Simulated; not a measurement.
Si, space group I4_1/amd, an SCF with error handling

Program: the program's Python interface.

`robust.py`
```python
"""Stop the SCF of Si from a callback once the residual is small."""

import dft

xtal = (
    dft.Lattice.from_parameters(4.74274, 4.74274, 2.65853, alpha=90, beta=90, gamma=90)
    .space_group(141, hermann_mauguin="I41/amd", origin_choice=1)
    .atom("Si", [0.0, 0.5, 0.75])
    .primitive()
)

calculation = (
    xtal.calculation()
    .scf(tolerance=1e-08)
    .pseudopotentials("paw")
    .functional("PBE")
    .occupations("fermi_dirac", width=0.1)
    .kpoints(10)  # the mesh must be finer for metals
)

token = dft.CancelToken()


def watch(event):
    if event["event"] == "scf_iter":
        row = event["data"]
        print(f"iteration {row['iter']:2d}  Harris-Foulkes {row['harris_foulkes_ev']:.5f} eV  residual {row['dr2_ev']:.2e} eV")
        if row["dr2_ev"] < 1e-4:
            token.cancel()


try:
    calculation.session().plan().execute(on_event=watch, cancel=token)
    print("finished before the stop was seen")
except dft.CancelledError:
    print("stopped by the token")
```

Running `python robust.py` prints:
```text
DeckWarning: basis.ecutwfc = 420 eV, auto-derived from the records' recommended cutoffs: set by Si (normal level)
iteration  1  Harris-Foulkes -1271.03915 eV  residual 3.57e-04 eV
iteration  2  Harris-Foulkes -1271.03932 eV  residual 1.17e-04 eV
iteration  3  Harris-Foulkes -1271.03941 eV  residual 1.22e-06 eV
stopped by the token
```
(Warnings from the package without file and line.)

What to keep in mind:
- Absolute energies stand on the zero of these potentials, so only differences at equal settings mean something. A total without «per atom» is that of the cell as typed.
- This isn't the structure that Si takes at ambient conditions.
- Wall time of the script: 1.4 s on 1 thread of Arm Neoverse V1 (shared host), peak memory 0.32 GiB.
